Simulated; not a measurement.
Formation energy of LuAl₂Ge₂

Level of theory: DFT, PBE, scalar-relativistic, no spin polarisation; plane waves to 420 eV with PAW datasets, 8×8×4 k-mesh, Gaussian smearing of 0.05 eV; PAW files: the program's generated set soft_2.

The chain of runs began from a cell as deposited in COD, expanded in volume.

It takes space group P-3m1 (No. 164, trigonal). The conventional cell has a = 4.281 Å, b = 4.281 Å, c = 6.440 Å, α = 90.00°, β = 90.00°, γ = 120.00°. Around Lu (site symmetry -3m) lie 6 Ge at 2.96 Å and 6 Al at 3.34 Å. Around Al (site symmetry 3m) lie 4 Ge at 2.55 to 2.57 Å. Ge (site symmetry 3m) is surrounded by 4 Al at 2.55 to 2.57 Å. (Neighbours are counted to 15 % beyond the shortest distance.)

The elements were computed in their standard states with the same datasets, cutoff and functional. Total energies depend on the potentials used, so only differences within one code and one set of settings carry meaning.

Energy of the relaxed cell (5 atoms, smearing extrapolated to zero): -24399.106 eV. Elements, in eV/atom: Lu -14732.426, Al -537.499, Ge -4294.984.

What is the formation energy?

[-24399.106 − (1 × -14732.426 + 2 × -537.499 + 2 × -4294.984)] / 5 = -0.34 eV/atom, or -33 kJ per mole of atoms.

The value is for 0 K, without zero-point energy. A negative value shows stability against the elements alone, not against other compounds or structures.

The calculation's cell holds 59 valence electrons, an odd number. Without magnetic order each band takes two, so one stays part-filled and the crystal must be a metal. (Only strong correlation, outside this picture, could make a Mott insulator of it.)

No spin–orbit coupling, a notable omission for heavy elements. Spin polarisation wasn't tried.

The PBE single point behind this (5 atoms in its input) needed 11 s of wall time on 4 threads of AMD EPYC 9R45 (Zen 5), with a peak memory of 0.73 GiB. Command: `dft run input.yaml --threads 4 --pin off --max-ram 8192MiB --backend cpu --events-out ev --progress --plain --runs-dir out`. The host was shared, and the program was a development build.
